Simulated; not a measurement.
# VPbO3: relaxing cell and atoms

The start is VPbO3, a database entry, slightly rescaled. Where does it settle when we relax cell and atoms, and what is it like there?

Computed, not measured: unnamed code, DFT, r2SCAN, with U_eff = 3.05 eV on V d, collinear spin, plane waves, PAW.

## (1) The system as given

It takes space group P4mm (No. 99, tetragonal). Conventional cell: a = 3.862 Å, b = 3.862 Å, c = 4.722 Å, α = 90.00°, β = 90.00°, γ = 90.00°. Around Pb (site symmetry 4mm) lie 4 O at 2.42 Å. Around V (site symmetry 4mm) lie 5 O at 1.70 to 2.02 Å. O (site symmetry 4mm) is surrounded by 1 V at 1.70 Å. Around O (site symmetry 2mm) lie 2 V at 2.02 Å and 2 Pb at 2.42 Å.

Its coordinates follow in the input file.

The first density is read from a saved solution for the starting cell.

## (2) The relaxation

The input, input.yaml:

```yaml
crystal:
  lattice:
    - [3.86244618, 0.0, 4.72221415]
    - [0.0, 3.86244618, 0.0]
    - [3.86244618, 0.0, -4.72221415]
  atoms:
    - { symbol: Pb, position: [0.0, 0.0, 0.0] }
    - { symbol: Pb, position: [0.5, 0.0, 0.5] }
    - { symbol: V, position: [0.03385, 0.5, 0.46615] }
    - { symbol: V, position: [0.53385, 0.5, 0.96615] }
    - { symbol: O, position: [0.35435, 0.5, 0.14565] }
    - { symbol: O, position: [0.85435, 0.5, 0.64565] }
    - { symbol: O, position: [0.09595, 0.0, 0.40405] }
    - { symbol: O, position: [0.59595, 0.0, 0.90405] }
    - { symbol: O, position: [0.34595, 0.5, 0.65405] }
    - { symbol: O, position: [0.84595, 0.5, 0.15405] }
  symmetry: { detect: false, time_reversal: true }
kpoints:
  mp_grid: { grid: [3, 5, 3], shift: [0, 0, 0] }
magnetization:
  spin_polarized: true
scf:
  occupations: { method: fermi_dirac }
  lower_state_search: "off"
hamiltonian:
  pseudopotentials: { kind: paw }
  xc: r2scan
  hubbard:
    projectors: all-electron-ortho-atomic
    sites: [{ species: V, l: d, u_eff: 3.05 }]
basis:
  ecutwfc: 500
  fft_grid_basis: typed
relax:
  max_steps: 80
  cell: { p_target: 0.0 }
output:
  forces: true
  stress: true
  eigenvalues: true
  bader: false
  populations: true
  elf: true
  write_potential: true
  volumetric_format: npy
  dos:
    e_range: [-12, 8]
    de: 0.05
    projected: { site_lists: { O: [O], Pb: [Pb], V: [V] } }
checkpoint:
  read: saved_state
```

Command:

```bash
dft run input.yaml --threads 2 --pin off --max-ram 4096MiB --backend cpu --events-out ev --progress --plain --runs-dir out
```

Q: Predict the outcome of this session. Wanted: moves; energy gained; largest move; cell; volume; pressure at the end; gap; least direct gap; net moment.

**Answer**, as computed:

| quantity | value |
| --- | --- |
| moves | 6 |
| energy gained | 15.6 meV/atom |
| largest move | 0.05 Å (O) |
| space group (0.01 Å), before / after | P4mm / P4mm |
| cell | a = 6.099 Å, b = 3.798 Å, c = 6.099 Å, α = 90.00°, β = 103.08°, γ = 90.00° |
| volume | 13.76 Å³/atom (-2.3 %) |
| pressure at the end | 0.01 GPa |
| gap (mesh) | 2.29 eV, indirect |
| least direct gap | 2.35 eV |
| net moment | 0.00 μB per cell |
| largest moment | 0.75 μB on V (sphere) |

**Reading.** The volume shrank by 2.3 %, and the largest move of an atom is 0.05 Å apart from the change of the cell; the energy fell by 15.6 meV per atom. The levels show a gap of 2.29 eV, with the least direct gap at 2.35 eV; within 0.7 eV of the edges the states project mainly on O p (46 %) and V d (33 %) below and V d (75 %) and O p (17 %) above. At the density minimum between Pb and O (2.39 Å) the ELF is 0.17 and the density 0.38 e/Å³, a closed-shell (ionic or weak) contact. The moments, up to 0.75 μB on V, are compensated: the net moment is 0.00 μB per cell against 2.62 μB of absolute spin density.

Against the measured lattice constant a of VPbO3, 3.8001 Å (powder; quoted in “Frustrated spin-1/2 square lattice in the layered perovskite PbVO(3)”, 2008, arxiv:0801.1434), the calculated 3.796 Å is off by -0.1 %. The calculation has no thermal expansion or zero-point motion, which count for tenths of a per cent.

Caveats: the program displaced the start to leave a saddle point; one start, so the state may not be the lowest.

**Sources of the measured values.**

From “Frustrated spin-1/2 square lattice in the layered perovskite PbVO(3)”, 2008, arxiv:0801.1434, for a powder of VPbO3: lattice constant a 3.8001 Å.

Time and hardware: the run behind this (10 atoms in its input) took 10 min of wall time on 2 threads of Arm Neoverse V2. The host was shared, so the time is rough. The program was a development build.
